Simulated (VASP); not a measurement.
# GaSe (P6_3/mmc) in VASP: further runs, part 2 of 2

VASP 6.6.1.

**3. Band structure, PBE**

File INCAR:

```
ALGO = Fast
EDIFF = 1E-7
ENCUT = 520
GGA = PE
ISIF = 2
ISMEAR = -1
LASPH = T
LCHARG = F
LREAL = F
LWAVE = F
NBANDS = 48
NELM = 60
PREC = Accurate
SIGMA = 0.05
```

File KPOINTS:

```
k-points
0
Gamma
  6 6 2
```

File POSCAR:

```
GaSe
1.0
    3.7420000000      0.0000000000      0.0000000000
   -1.8710000000      3.2406670610      0.0000000000
    0.0000000000      0.0000000000     15.9190000000
Se Ga
4 4
Direct
    0.6666666667      0.3333333333      0.4000000000
    0.3333333333      0.6666666667      0.9000000000
    0.6666666667      0.3333333333      0.1000000000
    0.3333333333      0.6666666667      0.6000000000
    0.6666666667      0.3333333333      0.8230000000
    0.3333333333      0.6666666667      0.3230000000
    0.6666666667      0.3333333333      0.6770000000
    0.3333333333      0.6666666667      0.1770000000
```

File KPOINTS_OPT:

```
path GMKGALHA,LM,KH
20
line-mode
reciprocal
 0.0000000000  0.0000000000  0.0000000000  G
 0.5000000000  0.0000000000  0.0000000000  M

 0.5000000000  0.0000000000  0.0000000000  M
 0.3333333333  0.3333333333  0.0000000000  K

 0.3333333333  0.3333333333  0.0000000000  K
 0.0000000000  0.0000000000  0.0000000000  G

 0.0000000000  0.0000000000  0.0000000000  G
 0.0000000000  0.0000000000  0.5000000000  A

 0.0000000000  0.0000000000  0.5000000000  A
 0.5000000000  0.0000000000  0.5000000000  L

 0.5000000000  0.0000000000  0.5000000000  L
 0.3333333333  0.3333333333  0.5000000000  H

 0.3333333333  0.3333333333  0.5000000000  H
 0.0000000000  0.0000000000  0.5000000000  A

 0.5000000000  0.0000000000  0.5000000000  L
 0.5000000000  0.0000000000  0.0000000000  M

 0.3333333333  0.3333333333  0.0000000000  K
 0.3333333333  0.3333333333  0.5000000000  H
```

Potentials or basis: VASP PAW PBE potentials, release 64 (Se, Ga_d).

Command:

```bash
$ cat potpaw_PBE.64/Se/POTCAR potpaw_PBE.64/Ga_d/POTCAR > POTCAR
$ mpirun -np 1 vasp_std > vasp.out
```

OUTCAR:

```text
EDIFF = 1E-7
   ENCUT = 520
   GGA = PE
   ISIF = 2
   ISMEAR = -1
   LASPH = T
   LREAL = F
   NELM = 60
   PREC = Accurate

 ion  position               nearest neighbor table
   1  0.667  0.333  0.400-   6 2.48   6 2.48   6 2.48
   2  0.333  0.667  0.900-   5 2.48   5 2.48   5 2.48
   3  0.667  0.333  0.100-   8 2.48   8 2.48   8 2.48
   4  0.333  0.667  0.600-   7 2.48   7 2.48   7 2.48
[... 920 lines left out ...]
  -------------------------------------------------------------------------------------
  Total        2.7188757      2.7188757      6.0152406      0.0000000      0.0000000     -0.0000000
  in kB       22.5655520     22.5655520     49.9240267      0.0000000      0.0000000     -0.0000000
  external PRESSURE =      31.6850435 kB  Pullay stress =       0.0000000 kB

 VOLUME and BASIS-vectors are now :
 -----------------------------------------------------------------------------
  energy-cutoff  :      520.00
  volume of cell :      193.04
      direct lattice vectors                 reciprocal lattice vectors
     3.742000000  0.000000000  0.000000000     0.267236772  0.154289222  0.000000000
    -1.871000000  3.240667061  0.000000000     0.000000000  0.308578444  0.000000000
     0.000000000  0.000000000 15.919000000     0.000000000  0.000000000  0.062818016

 POSITION                                       TOTAL-FORCE (eV/Angst)
 -----------------------------------------------------------------------------------
      1.87100      1.08022      6.36760         0.000000      0.000000     -0.232444
     -0.00000      2.16044     14.32710        -0.000000     -0.000000     -0.232444
      1.87100      1.08022      1.59190         0.000000      0.000000      0.232444
     -0.00000      2.16044      9.55140        -0.000000     -0.000000      0.232444
      1.87100      1.08022     13.10134        -0.000000     -0.000000      1.230253
     -0.00000      2.16044      5.14184         0.000000      0.000000      1.230253
      1.87100      1.08022     10.77716        -0.000000     -0.000000     -1.230253
     -0.00000      2.16044      2.81766        -0.000000      0.000000     -1.230253
 -----------------------------------------------------------------------------------
    total drift:                               -0.000000      0.000000      0.000000

  FREE ENERGIE OF THE ION-ELECTRON SYSTEM (eV)
  ---------------------------------------------------
  free  energy   TOTEN  =       -30.0311630838 eV

  energy  without entropy=      -30.0311626952  energy(sigma->0) =      -30.03116289
```

Run time: 12 min. Hardware: 1 thread of AMD EPYC 9R45 (Zen 5), shared host; peak memory 0.38 GiB.

What came out:

| Quantity | Value |
| --- | --- |
| Free energy | -30.0312 eV |
| Pressure | 3.2 GPa |
| Largest force | 1.230 eV/Å |
| Band gap on the k mesh | 1.20 eV, direct |
| Band gap along the path | 1.20 eV, direct |

Forces in eV/Å, atoms in the order of the input:
```
Se   0.000  0.000 -0.232
Se   0.000  0.000 -0.232
Se   0.000  0.000  0.232
Se   0.000  0.000  0.232
Ga   0.000  0.000  1.230
Ga   0.000  0.000  1.230
Ga   0.000  0.000 -1.230
Ga   0.000  0.000 -1.230
```

Levels at the corners of the path, in eV from the valence-band top:
| point | band 34 | band 35 | band 36 | band 37 | band 38 | band 39 | band 40 | band 41 | band 42 | band 43 |
| --- | --- | --- | --- | --- | --- | --- | --- | --- | --- | --- |
| Γ | -1.05 | -1.05 | -0.91 | -0.91 | 0.00 | 1.20 | 2.22 | 2.49 | 2.57 | 3.99 |
| M | -2.40 | -2.31 | -2.13 | -2.08 | -1.92 | 1.24 | 1.30 | 1.92 | 2.09 | 3.68 |
| M | -2.40 | -2.31 | -2.13 | -2.08 | -1.92 | 1.24 | 1.30 | 1.92 | 2.09 | 3.68 |
| K | -3.08 | -2.32 | -2.32 | -2.16 | -2.16 | 1.34 | 1.95 | 2.85 | 2.85 | 3.71 |
| K | -3.08 | -2.32 | -2.32 | -2.16 | -2.16 | 1.34 | 1.95 | 2.85 | 2.85 | 3.71 |
| Γ | -1.05 | -1.05 | -0.91 | -0.91 | 0.00 | 1.20 | 2.22 | 2.49 | 2.57 | 3.99 |
| Γ | -1.05 | -1.05 | -0.91 | -0.91 | 0.00 | 1.20 | 2.22 | 2.49 | 2.57 | 3.99 |
| A | -0.95 | -0.95 | -0.95 | -0.87 | -0.87 | 1.83 | 1.83 | 2.53 | 2.53 | 4.03 |
| A | -0.95 | -0.95 | -0.95 | -0.87 | -0.87 | 1.83 | 1.83 | 2.53 | 2.53 | 4.03 |
| L | -2.41 | -2.20 | -2.20 | -2.16 | -2.16 | 1.52 | 1.52 | 1.73 | 1.73 | 3.64 |
| L | -2.41 | -2.20 | -2.20 | -2.16 | -2.16 | 1.52 | 1.52 | 1.73 | 1.73 | 3.64 |
| H | -2.93 | -2.70 | -2.70 | -1.91 | -1.91 | 1.60 | 1.60 | 2.64 | 2.64 | 4.01 |
| H | -2.93 | -2.70 | -2.70 | -1.91 | -1.91 | 1.60 | 1.60 | 2.64 | 2.64 | 4.01 |
| A | -0.95 | -0.95 | -0.95 | -0.87 | -0.87 | 1.83 | 1.83 | 2.53 | 2.53 | 4.03 |
| L | -2.41 | -2.20 | -2.20 | -2.16 | -2.16 | 1.52 | 1.52 | 1.73 | 1.73 | 3.64 |
| M | -2.40 | -2.31 | -2.13 | -2.08 | -1.92 | 1.24 | 1.30 | 1.92 | 2.09 | 3.68 |
| K | -3.08 | -2.32 | -2.32 | -2.16 | -2.16 | 1.34 | 1.95 | 2.85 | 2.85 | 3.71 |
| H | -2.93 | -2.70 | -2.70 | -1.91 | -1.91 | 1.60 | 1.60 | 2.64 | 2.64 | 4.01 |

Caveat: this functional lacks dispersion, which binds the layers, so the pressure and a relaxed spacing across them are unreliable; forces of over 1 eV/Å show positions far from the minimum, so gaps and moduli don't describe the material at rest.

**4. Band structure, PBEsol**

Edit INCAR of step 3 so:

```diff
@@ -3,3 +3,3 @@
 ENCUT = 520
-GGA = PE
+GGA = PS
 ISIF = 2
```

KPOINTS is that of step 3.

POSCAR is that of step 3.

KPOINTS_OPT is that of step 3.

Command:

```bash
$ cat potpaw_PBE.64/Se/POTCAR potpaw_PBE.64/Ga_d/POTCAR > POTCAR
$ mpirun -np 1 vasp_std > vasp.out
```

Run time: 12 min. Hardware: 1 thread of AMD EPYC 9R45 (Zen 5), shared host; peak memory 0.38 GiB.

The run converged. Its results:

```
Free energy             : -33.0960 eV
Pressure                : 0.2 GPa
Largest force           : 1.216 eV/Å
Band gap on the k mesh  : 1.10 eV, direct
Band gap along the path : 1.10 eV, direct
```

Forces in eV/Å, atoms in the order of the input:
```
Se   0.000  0.000 -0.398
Se   0.000  0.000 -0.398
Se   0.000  0.000  0.398
Se   0.000  0.000  0.398
Ga   0.000  0.000  1.216
Ga   0.000  0.000  1.216
Ga   0.000  0.000 -1.216
Ga   0.000  0.000 -1.216
```

Stress tensor (GPa, compression positive):
```
-0.72  0.00  0.00
 0.00 -0.72  0.00
 0.00  0.00  2.10
```

Levels at the corners of the path, in eV from the valence-band top:
| point | band 35 | band 36 | band 37 | band 38 | band 39 | band 40 | band 41 | band 42 |
| --- | --- | --- | --- | --- | --- | --- | --- | --- |
| Γ | -1.06 | -0.91 | -0.91 | 0.00 | 1.10 | 2.15 | 2.39 | 2.47 |
| M | -2.32 | -2.15 | -2.10 | -1.94 | 1.17 | 1.21 | 1.83 | 2.03 |
| M | -2.32 | -2.15 | -2.10 | -1.94 | 1.17 | 1.21 | 1.83 | 2.03 |
| K | -2.34 | -2.34 | -2.17 | -2.17 | 1.25 | 1.87 | 2.81 | 2.81 |
| K | -2.34 | -2.34 | -2.17 | -2.17 | 1.25 | 1.87 | 2.81 | 2.81 |
| Γ | -1.06 | -0.91 | -0.91 | 0.00 | 1.10 | 2.15 | 2.39 | 2.47 |
| Γ | -1.06 | -0.91 | -0.91 | 0.00 | 1.10 | 2.15 | 2.39 | 2.47 |
| A | -0.96 | -0.96 | -0.90 | -0.90 | 1.76 | 1.76 | 2.43 | 2.43 |
| A | -0.96 | -0.96 | -0.90 | -0.90 | 1.76 | 1.76 | 2.43 | 2.43 |
| L | -2.23 | -2.23 | -2.18 | -2.18 | 1.43 | 1.43 | 1.66 | 1.66 |
| L | -2.23 | -2.23 | -2.18 | -2.18 | 1.43 | 1.43 | 1.66 | 1.66 |
| H | -2.73 | -2.73 | -1.91 | -1.91 | 1.51 | 1.51 | 2.59 | 2.59 |
| H | -2.73 | -2.73 | -1.91 | -1.91 | 1.51 | 1.51 | 2.59 | 2.59 |
| A | -0.96 | -0.96 | -0.90 | -0.90 | 1.76 | 1.76 | 2.43 | 2.43 |
| L | -2.23 | -2.23 | -2.18 | -2.18 | 1.43 | 1.43 | 1.66 | 1.66 |
| M | -2.32 | -2.15 | -2.10 | -1.94 | 1.17 | 1.21 | 1.83 | 2.03 |
| K | -2.34 | -2.34 | -2.17 | -2.17 | 1.25 | 1.87 | 2.81 | 2.81 |
| H | -2.73 | -2.73 | -1.91 | -1.91 | 1.51 | 1.51 | 2.59 | 2.59 |

Caveat: the PAW data sets were made with another functional, which shifts forces and pressure a little; this functional lacks dispersion, which binds the layers, so the pressure and a relaxed spacing across them are unreliable.

**5. Band structure, RPBE**

Edit INCAR of step 4 so:

```diff
@@ -3,3 +3,3 @@
 ENCUT = 520
-GGA = PS
+GGA = RP
 ISIF = 2
```

KPOINTS is that of step 4.

POSCAR is that of step 4.

KPOINTS_OPT is that of step 4.

Command:

```bash
$ cat potpaw_PBE.64/Se/POTCAR potpaw_PBE.64/Ga_d/POTCAR > POTCAR
$ mpirun -np 1 vasp_std > vasp.out
```

It took 11 min on 1 thread of AMD EPYC 9R45 (Zen 5), shared host; peak memory 0.38 GiB.

Results (log left out):

```
Free energy             : -27.3164 eV
Pressure                : 5.1 GPa
Largest force           : 1.245 eV/Å
Band gap on the k mesh  : 1.34 eV, direct
Band gap along the path : 1.34 eV, direct
```

Forces in eV/Å, atoms in the order of the input:
```
Se   0.000  0.000 -0.173
Se   0.000  0.000 -0.173
Se   0.000  0.000  0.173
Se   0.000  0.000  0.173
Ga   0.000  0.000  1.245
Ga   0.000  0.000  1.245
Ga   0.000  0.000 -1.245
Ga   0.000  0.000 -1.245
```

Stress tensor (GPa, compression positive):
```
4.15 0.00 0.00
0.00 4.15 0.00
0.00 0.00 7.06
```

Levels at the corners of the path, in eV from the valence-band top:
```
point  band 35  band 36  band 37  band 38  band 39  band 40  band 41  band 42
    Γ    -1.05    -0.91    -0.91     0.00     1.34     2.31     2.59     2.67
    M    -2.30    -2.13    -2.08    -1.90     1.36     1.40     2.00     2.17
    M    -2.30    -2.13    -2.08    -1.90     1.36     1.40     2.00     2.17
    K    -2.30    -2.30    -2.15    -2.15     1.44     2.02     2.92     2.92
    K    -2.30    -2.30    -2.15    -2.15     1.44     2.02     2.92     2.92
    Γ    -1.05    -0.91    -0.91     0.00     1.34     2.31     2.59     2.67
    Γ    -1.05    -0.91    -0.91     0.00     1.34     2.31     2.59     2.67
    A    -0.95    -0.95    -0.83    -0.83     1.93     1.93     2.63     2.63
    A    -0.95    -0.95    -0.83    -0.83     1.93     1.93     2.63     2.63
    L    -2.18    -2.18    -2.16    -2.16     1.61     1.61     1.82     1.82
    L    -2.18    -2.18    -2.16    -2.16     1.61     1.61     1.82     1.82
    H    -2.68    -2.68    -1.90    -1.90     1.69     1.69     2.73     2.73
    H    -2.68    -2.68    -1.90    -1.90     1.69     1.69     2.73     2.73
    A    -0.95    -0.95    -0.83    -0.83     1.93     1.93     2.63     2.63
    L    -2.18    -2.18    -2.16    -2.16     1.61     1.61     1.82     1.82
    M    -2.30    -2.13    -2.08    -1.90     1.36     1.40     2.00     2.17
    K    -2.30    -2.30    -2.15    -2.15     1.44     2.02     2.92     2.92
    H    -2.68    -2.68    -1.90    -1.90     1.69     1.69     2.73     2.73
```

Caveat: the PAW data sets were made with another functional, which shifts forces and pressure a little; this functional lacks dispersion, which binds the layers, so the pressure and a relaxed spacing across them are unreliable. As with any semilocal functional, this RPBE gap is likely too small.

**6. Band structure, revPBE**

Edit INCAR of step 5 so:

```diff
@@ -3,3 +3,3 @@
 ENCUT = 520
-GGA = RP
+GGA = RE
 ISIF = 2
```

KPOINTS is that of step 5.

POSCAR is that of step 5.

KPOINTS_OPT is that of step 5.

Potentials or basis: VASP PAW PBE potentials, release 64 (Se, Ga_d).

Command:

```bash
$ cat potpaw_PBE.64/Se/POTCAR potpaw_PBE.64/Ga_d/POTCAR > POTCAR
$ mpirun -np 1 vasp_std > vasp.out
```

It took 13 min on 1 thread of AMD EPYC 9R45 (Zen 5), shared host; peak memory 0.38 GiB.

It converged, with:

```yaml
Free_energy: -27.6826 eV
Pressure: 4.6 GPa
Largest_force: 1.241 eV/Å
Band_gap_on_the_k_mesh: 1.31 eV, direct
Band_gap_along_the_path: 1.31 eV, direct
```

Forces on the atoms (eV/Å):
```
Se   0.000  0.000 -0.192
Se   0.000  0.000 -0.192
Se   0.000  0.000  0.192
Se   0.000  0.000  0.192
Ga   0.000  0.000  1.241
Ga   0.000  0.000  1.241
Ga   0.000  0.000 -1.241
Ga   0.000  0.000 -1.241
```

Stress tensor (GPa, compression positive):
```
3.63 0.00 0.00
0.00 3.63 0.00
0.00 0.00 6.51
```

Levels at the corners of the path, in eV from the valence-band top:
| point | band 36 | band 37 | band 38 | band 39 | band 40 | band 41 |
| --- | --- | --- | --- | --- | --- | --- |
| Γ | -0.91 | -0.91 | 0.00 | 1.31 | 2.28 | 2.56 |
| M | -2.13 | -2.08 | -1.90 | 1.33 | 1.37 | 1.98 |
| M | -2.13 | -2.08 | -1.90 | 1.33 | 1.37 | 1.98 |
| K | -2.30 | -2.15 | -2.15 | 1.42 | 2.00 | 2.90 |
| K | -2.30 | -2.15 | -2.15 | 1.42 | 2.00 | 2.90 |
| Γ | -0.91 | -0.91 | 0.00 | 1.31 | 2.28 | 2.56 |
| Γ | -0.91 | -0.91 | 0.00 | 1.31 | 2.28 | 2.56 |
| A | -0.95 | -0.84 | -0.84 | 1.91 | 1.91 | 2.60 |
| A | -0.95 | -0.84 | -0.84 | 1.91 | 1.91 | 2.60 |
| L | -2.18 | -2.16 | -2.16 | 1.59 | 1.59 | 1.80 |
| L | -2.18 | -2.16 | -2.16 | 1.59 | 1.59 | 1.80 |
| H | -2.68 | -1.90 | -1.90 | 1.67 | 1.67 | 2.71 |
| H | -2.68 | -1.90 | -1.90 | 1.67 | 1.67 | 2.71 |
| A | -0.95 | -0.84 | -0.84 | 1.91 | 1.91 | 2.60 |
| L | -2.18 | -2.16 | -2.16 | 1.59 | 1.59 | 1.80 |
| M | -2.13 | -2.08 | -1.90 | 1.33 | 1.37 | 1.98 |
| K | -2.30 | -2.15 | -2.15 | 1.42 | 2.00 | 2.90 |
| H | -2.68 | -1.90 | -1.90 | 1.67 | 1.67 | 2.71 |

Caveat: the PAW data sets were made with another functional, which shifts forces and pressure a little; this functional lacks dispersion, which binds the layers, so the pressure and a relaxed spacing across them are unreliable. As with any semilocal functional, this revPBE gap is likely too small.

**7. Overview**

```csv
level,potentials or basis,gap on the mesh (eV),pressure (GPa),largest force (eV/Å)
LDA,"VASP PAW LDA potentials, release 64 (Se, Ga_d)",0.99,-1.6,1.23
PBE,"VASP PAW PBE potentials, release 64 (Se, Ga_d)",1.20,3.2,1.23
PBEsol,"VASP PAW PBE potentials, release 64 (Se, Ga_d)",1.10,0.2,1.22
RPBE,"VASP PAW PBE potentials, release 64 (Se, Ga_d)",1.34,5.1,1.25
revPBE,"VASP PAW PBE potentials, release 64 (Se, Ga_d)",1.31,4.6,1.24
```

Alike in all rows: task band structure; no spin polarisation; cell as given; k mesh 6 × 6 × 2; cutoff (eV) 520; smearing fermi-dirac 0.05 eV.

Caveats: this functional lacks dispersion, which binds the layers, so the pressure and a relaxed spacing across them are unreliable (some runs); the PAW data sets were made with another functional, which shifts forces and pressure a little (some runs); forces of over 1 eV/Å show positions far from the minimum, so gaps and moduli don't describe the material at rest (some runs).

Total energies depend on the potentials used, so only differences within one code and one set of settings carry meaning.
